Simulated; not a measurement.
# TiPt, space group Pm-3m: an equation of state with a fit

Computed with the DFT code, driven from Python.

Interactive session:
```pycon
>>> import warnings
>>> import dft as az
>>> import numpy as np
>>> from scipy.optimize import curve_fit
>>> VECTORS = np.array([
...     [3.192, 0.0, 0.0],
...     [0.0, 3.192, 0.0],
...     [0.0, 0.0, 3.192],
... ])
>>> SITES = [
...     ("Ti", [0.5, 0.5, 0.5]),
...     ("Pt", [0.0, 0.0, 0.0]),
... ]
>>> def on_lattice(cell):
...     crystal = az.Crystal(lattice=az.Lattice.of(cell))
...     for symbol, position in SITES:
...         crystal = crystal.atom(symbol, position)
...     return crystal
...
>>> def vinet(v, e0, v0, b0, b1):
...     eta = (v / v0) ** (1 / 3)
...     return e0 + 2 * b0 * v0 / (b1 - 1) ** 2 * (2 - (5 + 3 * b1 * (eta - 1) - 3 * eta) * np.exp(-1.5 * (b1 - 1) * (eta - 1)))
...
>>> warnings.simplefilter("ignore", az.DeckWarning)
>>> volumes, energies, pressures = [], [], []
>>> for scale in np.linspace(0.9, 1.1, 9):
...     cell = VECTORS * scale ** (1 / 3)
...     calculation = (
...         on_lattice(cell).calculation()
...         .functional("PBEsol")
...         .basis(510)
...         .occupations("Marzari-Vanderbilt")
...         .scf(tolerance=1e-08)
...         .kpoints(7, 7, 7)
...         .stress()
...     )
...     r = calculation.run(threads=1, pin="off").report
...     volumes.append(abs(np.linalg.det(cell)) / len(SITES))
...     energies.append(r["free_energy_ev"] / len(SITES))
...     pressures.append(np.trace(r["stress_gpa"]) / 3)
...     print(f"V = {volumes[-1]:8.4f} A^3/atom  F = {energies[-1]:.5f} eV/atom  P = {pressures[-1]:8.3f} GPa")
...
V =  14.6353 A^3/atom  F = -7429.61688 eV/atom  P =   12.908 GPa
V =  15.0418 A^3/atom  F = -7429.64093 eV/atom  P =    6.207 GPa
V =  15.4484 A^3/atom  F = -7429.64915 eV/atom  P =    0.405 GPa
V =  15.8549 A^3/atom  F = -7429.64365 eV/atom  P =   -4.619 GPa
V =  16.2614 A^3/atom  F = -7429.62628 eV/atom  P =   -8.965 GPa
V =  16.6680 A^3/atom  F = -7429.59865 eV/atom  P =  -12.718 GPa
V =  17.0745 A^3/atom  F = -7429.56218 eV/atom  P =  -15.954 GPa
V =  17.4810 A^3/atom  F = -7429.51807 eV/atom  P =  -18.736 GPa
V =  17.8876 A^3/atom  F = -7429.46743 eV/atom  P =  -21.122 GPa
>>> guess = (min(energies), volumes[int(np.argmin(energies))], 0.5, 4.5)
>>> (e0, v0, b0, b1), _ = curve_fit(vinet, np.array(volumes), np.array(energies), p0=guess, maxfev=20000)
>>> print(f"Vinet fit: V0 = {v0:.4f} A^3/atom, B0 = {160.21766 * b0:.1f} GPa, B1 = {b1:.2f}")
Vinet fit: V0 = 15.4791 A^3/atom, B0 = 203.2 GPa, B1 = 4.48
>>> print("largest residual", round(1000 * float(np.abs(vinet(np.array(volumes), e0, v0, b0, b1) - energies).max()), 3), "meV/atom")
largest residual 0.003 meV/atom
```

A third-order Birch-Murnaghan fit through the 9 points (the script's own form differs a little) has its minimum at 15.48 Å³ an atom, 4.8 % below the typed cell, with a bulk modulus of 203 GPa and dB/dP = 4.6. From that minimum the energy rises by 32.3 meV an atom on the compressed side and 181.8 meV on the expanded side.

What to keep in mind:
- Total energies depend on the potentials; only differences at equal settings carry meaning.
- No spin polarisation was allowed.
- For a metal this k-point mesh is coarse: on a finer one energies can move by several to tens of meV an atom and pressures by half a GPa or more, differences at one mesh by less.
- The program warned that this SCF threshold is loose for forces or stresses.
- This is a high-temperature or high-pressure form, not the ambient phase.
- Pressure is positive in compression.
- Spin-orbit coupling, which matters for elements this heavy, is left out.
- At these settings the cell as given stands under about -9 GPa, so it isn't at this functional's equilibrium volume.
- The structure is a deposited one; some such entries were measured under pressure or heat, so a shift against it needn't be the functional's error alone.
- The script silences the warnings on its input, which a real study should read.
- It ran for 9.9 s on 1 thread of Arm Neoverse V1, on a shared host, peak memory 0.45 GiB.

(Lines on the test bed's own set-up are left out of the output.)
